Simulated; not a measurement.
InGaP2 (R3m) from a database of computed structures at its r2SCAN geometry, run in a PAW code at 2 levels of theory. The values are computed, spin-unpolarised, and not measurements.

The LDA input:
```yaml
crystal:
  lattice:
    - [2.0074247519, 1.1589872209, 6.5848576612]
    - [-2.0074247519, 1.1589872209, 6.5848576612]
    - [0.0, -2.3179744418, 6.5848576612]
  atoms:
    - { symbol: In, position: [0.5005805724, 0.5005805724, 0.5005805724] }
    - { symbol: Ga, position: [0.00022043, 0.00022043, 0.00022043] }
    - { symbol: P, position: [0.1193221809, 0.1193221809, 0.1193221809] }
    - { symbol: P, position: [0.6298758167, 0.6298758167, 0.6298758167] }
kpoints:
  mp_grid: { grid: [8, 8, 8] }
  band_path:
    path:
      - [0.0, 0.0, 0.0]
      - [-0.5, -0.5, -0.5]
      - [-0.5, -0.1873191962, -0.8126808038]
      - [-0.1873191962, 0.1873191962, -0.5]
      - [0.0, 0.0, -0.5]
      - [0.0, 0.3436595981, -0.3436595981]
      - [-0.3436595981, 0.0, -0.6563404019]
      - [-0.5, 0.0, -0.5]
    npoints: 1
hamiltonian:
  xc: lda
scf:
  occupations: { method: fixed }
  n_extra_bands: 5
output:
  forces: true
  stress: true
  eigenvalues: true
```

Main results, then, where recorded, the levels near the gap in eV from the Fermi energy (columns number the bands from 0), one row a point of the path (Γ, T, H₂, H₀, L, S₀, S₂, F):
```
Crystal: 4 atoms, lattice volume = 91.921 Å³
Symmetry: 6 space group operations
Space group: R3m (ITA 160)
```
```
Basis set: ecut = 420 eV, 1781 PW (Γ), FFT grids on a1−a3, a2−a3, a3
k-points: 65 of 512 (time reversal used)
SCF 1 converged in 7 iterations: F = -10617.140549 eV  dr2 = 2.74e-8
Free energy (F): -10617.140549 eV
Fermi energy:    6.746757 eV
--- Forces (eV/Å), atoms counted from 1 ---
  atom   1  In      0.00000      0.00000    -0.02280
  atom   2  Ga      0.00000      0.00000      0.00049
  atom   3  P       0.00000      0.00000      0.05107
  atom   4  P       0.00000      0.00000    -0.02876
--- Stress (GPa, compression-positive) ---
       -2.715806       0.000000       0.000000
        0.000000      -2.715806       0.000000
        0.000000       0.000000      -2.762955
  P = ⅓ Tr σ = -2.7315 GPa (-27.315 kbar)
```
```tsv
band_14	band_15	band_16	band_17	band_18	band_19	band_20
-1.231	-0.228	0.000	0.000	0.489	1.506	3.686
-1.015	-1.015	-0.394	-0.394	1.047	2.240	4.177
-3.705	-3.411	-2.189	-1.958	2.424	2.552	4.630
-3.705	-3.411	-2.189	-1.958	2.424	2.552	4.630
-3.170	-3.039	-2.228	-1.673	1.834	2.722	4.240
-3.834	-3.339	-2.300	-1.939	2.195	3.386	4.009
-3.834	-3.339	-2.300	-1.939	2.195	3.386	4.009
-2.621	-2.608	-1.174	-1.050	1.090	1.507	1.850
```

The LDA gap is direct at Γ: 0.49 eV.

Question: Another run on the same cell gave
```
Basis set: ecut = 500 eV, 2383 PW (Γ), FFT grids on a1−a2, a2, −a2+a3
k-points: 65 of 512 (time reversal used)
SCF 1 converged in 7 iterations: F = -10922.055691 eV  dr2 = 2.66e-8
Free energy (F): -10922.055691 eV
Fermi energy:    6.820782 eV
--- Forces (eV/Å), atoms counted from 1 ---
  atom   1  In      0.00000      0.00000      0.00186
  atom   2  Ga      0.00000      0.00000      0.00132
  atom   3  P       0.00000      0.00000    -0.00036
  atom   4  P       0.00000      0.00000    -0.00283
--- Stress (GPa, compression-positive) ---
       -0.029693       0.000000       0.000000
        0.000000      -0.029693       0.000000
        0.000000       0.000000       0.030989
  P = ⅓ Tr σ = -0.0095 GPa (-0.095 kbar)
```
```tsv
band_14	band_15	band_16	band_17	band_18	band_19	band_20
-1.273	-0.207	0.000	0.000	1.084	2.100	4.089
-1.050	-1.050	-0.396	-0.396	1.548	2.837	4.583
-3.777	-3.455	-2.254	-1.996	2.869	2.984	5.139
-3.777	-3.455	-2.254	-1.996	2.869	2.984	5.139
-3.224	-3.067	-2.304	-1.708	2.245	3.182	4.742
-3.911	-3.381	-2.358	-1.984	2.630	3.856	4.479
-3.911	-3.381	-2.358	-1.984	2.630	3.856	4.479
-2.705	-2.688	-1.205	-1.078	1.572	1.921	2.297
```
Which level of theory and mesh gave it?

Answer: It is r2SCAN, on 8×8×8; the blocks that differ from the first input, but for the band path:
```yaml
hamiltonian:
  xc: r2scan
```
r2SCAN gives a direct gap of 1.08 eV at Γ. The mean stress is close to zero (-0.01 GPa).

Totals of different functionals can't be compared.

No spin-orbit coupling is included; it can move band edges with weight on the heavy atoms by tenths of an eV.

Cost: 5 timed runs behind this (inputs of 4 atoms) took 16 to 74 s of wall time each (median 24 s), on 2 threads of Arm Neoverse N1. For example: LDA single point, 16 s; r2SCAN single point, 47 s; r2SCAN relaxation, 74 s. Launch command: `dft run input.yaml --threads 2 --pin off --max-ram 2211MiB --backend cpu --events-out ev --progress --plain --runs-dir out`. This isn't a like-for-like benchmark. The hosts were shared with other jobs. The program was a development build.
